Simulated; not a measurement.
# InTe: LDA, GGA and meta-GGA on one cell

Aim: hold the geometry of InTe and change the functional (LDA, PBEsol, r²SCAN), with LAPW and PAW, to see how pressure and electronic structure move. Some runs scale the volume too.

Computed with an electronic-structure code (DFT, scalar-relativistic, functionals as named in each step, unless a step's input says otherwise).

## 1. Starting point

It takes space group Fm-3m (No. 225, cubic). Conventional cell: a = 5.770 Å, b = 5.770 Å, c = 5.770 Å, α = 90.00°, β = 90.00°, γ = 90.00°. Around In (site symmetry m-3m) lie 6 Te at 2.88 Å. Around Te (site symmetry m-3m) lie 6 In at 2.88 Å.

Structure file:

```xyz
2
Lattice="0.0000 2.8850 2.8850 2.8850 0.0000 2.8850 2.8850 2.8850 0.0000" Properties=species:S:1:pos:R:3 pbc="T T T"
In    0.0000    0.0000    0.0000
Te    2.8850    2.8850    2.8850
```

Atoms are numbered in the order of the input: In1, Te2.

## 2. LDA, LAPW

The input, input.yaml:

```yaml
crystal:
  lattice:
    - [0.0, 2.885, 2.885]
    - [2.885, 0.0, 2.885]
    - [2.885, 2.885, 0.0]
  atoms:
    - { symbol: In, position: [0.0, 0.0, 0.0] }
    - { symbol: Te, position: [0.5, 0.5, 0.5] }
kpoints:
  mp_grid: { grid: [12, 12, 12] }
  band_path:
    path:
      - [0.0, 0.0, 0.0]
      - [0.5, 0.0, 0.5]
      - [0.625, 0.25, 0.625]
      - [0.375, 0.375, 0.75]
      - [0.0, 0.0, 0.0]
      - [0.5, 0.5, 0.5]
      - [0.5, 0.25, 0.75]
      - [0.5, 0.0, 0.5]
    npoints: 5
scf:
  occupations: { method: fermi_dirac, width: 0.03 }
hamiltonian:
  xc: lda
  pseudopotentials: { kind: all_electron, lapw: { basis_error: 0.001 } }
output:
  forces: true
  stress: true
  eigenvalues: true
```

## 3. LDA, PAW

Changes to input.yaml since step 2:

```diff
@@ -25,3 +25,3 @@
   xc: lda
-  pseudopotentials: { kind: all_electron, lapw: { basis_error: 0.001 } }
+  pseudopotentials: { kind: paw }
 output:
@@ -30 +30,2 @@
   eigenvalues: true
+  efg: { contact_densities: true }
```

## 4. PBEsol, LAPW

Changes to input.yaml since step 3:

```diff
@@ -24,4 +24,4 @@
 hamiltonian:
-  xc: lda
-  pseudopotentials: { kind: paw }
+  xc: pbesol
+  pseudopotentials: { kind: all_electron, lapw: { basis_error: 0.001 } }
 output:
@@ -30,2 +30 @@
   eigenvalues: true
-  efg: { contact_densities: true }
```

## 5. PBEsol, PAW

Changes to input.yaml since step 4:

```diff
@@ -25,3 +25,3 @@
   xc: pbesol
-  pseudopotentials: { kind: all_electron, lapw: { basis_error: 0.001 } }
+  pseudopotentials: { kind: paw }
 output:
@@ -30 +30,2 @@
   eigenvalues: true
+  efg: { contact_densities: true }
```

## 6. PBEsol, LAPW, volume × 0.96

The input, input.yaml:

```yaml
crystal:
  lattice:
    - [0.0, 2.8460087338, 2.8460087338]
    - [2.8460087338, 0.0, 2.8460087338]
    - [2.8460087338, 2.8460087338, 0.0]
  atoms:
    - { symbol: In, position: [0.0, 0.0, 0.0] }
    - { symbol: Te, position: [0.5, 0.5, 0.5] }
kpoints:
  mp_grid: { grid: [12, 12, 12] }
scf:
  occupations: { method: fermi_dirac, width: 0.03 }
hamiltonian:
  xc: pbesol
  pseudopotentials: { kind: all_electron, lapw: { basis_error: 0.001 } }
output:
  forces: true
  stress: true
  eigenvalues: true
```

## 7. PBEsol, PAW, volume × 0.96

Changes to input.yaml since step 6:

```diff
@@ -14,3 +14,3 @@
   xc: pbesol
-  pseudopotentials: { kind: all_electron, lapw: { basis_error: 0.001 } }
+  pseudopotentials: { kind: paw }
 output:
@@ -19 +19,2 @@
   eigenvalues: true
+  efg: { contact_densities: true }
```

## 8. r²SCAN, LAPW

The input, input.yaml:

```yaml
crystal:
  lattice:
    - [0.0, 2.885, 2.885]
    - [2.885, 0.0, 2.885]
    - [2.885, 2.885, 0.0]
  atoms:
    - { symbol: In, position: [0.0, 0.0, 0.0] }
    - { symbol: Te, position: [0.5, 0.5, 0.5] }
kpoints:
  mp_grid: { grid: [12, 12, 12] }
  band_path:
    path:
      - [0.0, 0.0, 0.0]
      - [0.5, 0.0, 0.5]
      - [0.625, 0.25, 0.625]
      - [0.375, 0.375, 0.75]
      - [0.0, 0.0, 0.0]
      - [0.5, 0.5, 0.5]
      - [0.5, 0.25, 0.75]
      - [0.5, 0.0, 0.5]
    npoints: 5
scf:
  occupations: { method: fermi_dirac, width: 0.03 }
hamiltonian:
  xc: r2scan
  pseudopotentials: { kind: all_electron, lapw: { basis_error: 0.001 } }
output:
  forces: true
  stress: true
  eigenvalues: true
```

## 9. r²SCAN, PAW

Changes to input.yaml since step 8:

```diff
@@ -25,3 +25,3 @@
   xc: r2scan
-  pseudopotentials: { kind: all_electron, lapw: { basis_error: 0.001 } }
+  pseudopotentials: { kind: paw }
 output:
@@ -30 +30,2 @@
   eigenvalues: true
+  efg: { contact_densities: true }
```

(Steps that only read results are left out.)

Q: Predict the outcome of this session. Wanted: pressure, LDA; pressure, PBEsol; pressure, r²SCAN; pressure, PBEsol, LAPW, volume × 0.96.

As calculated:

```
                             quantity      value
                 pressure, LDA (LAPW)  13.15 GPa
              pressure, PBEsol (LAPW)  15.29 GPa
              pressure, r²SCAN (LAPW)  18.59 GPa
pressure, PBEsol, LAPW, volume × 0.96  20.44 GPa
```

LAPW pressures run LDA (13.2 GPa) < PBEsol (15.3 GPa) < r²SCAN (18.6 GPa); a lower pressure means a smaller equilibrium volume. Over the pairs set side by side here (LDA, PBEsol, PBEsol, r²SCAN), PAW stays within 0.03 GPa of LAPW. Spin-orbit coupling is left out, though the cell holds Te; in elements this heavy it can shift bands and gaps by tenths of an eV.

Cost: 8 timed runs behind this (inputs of 2 atoms) took 6.5 to 31 s of wall time each (median 18 s), on one thread (processor not recorded). The program was a development build.
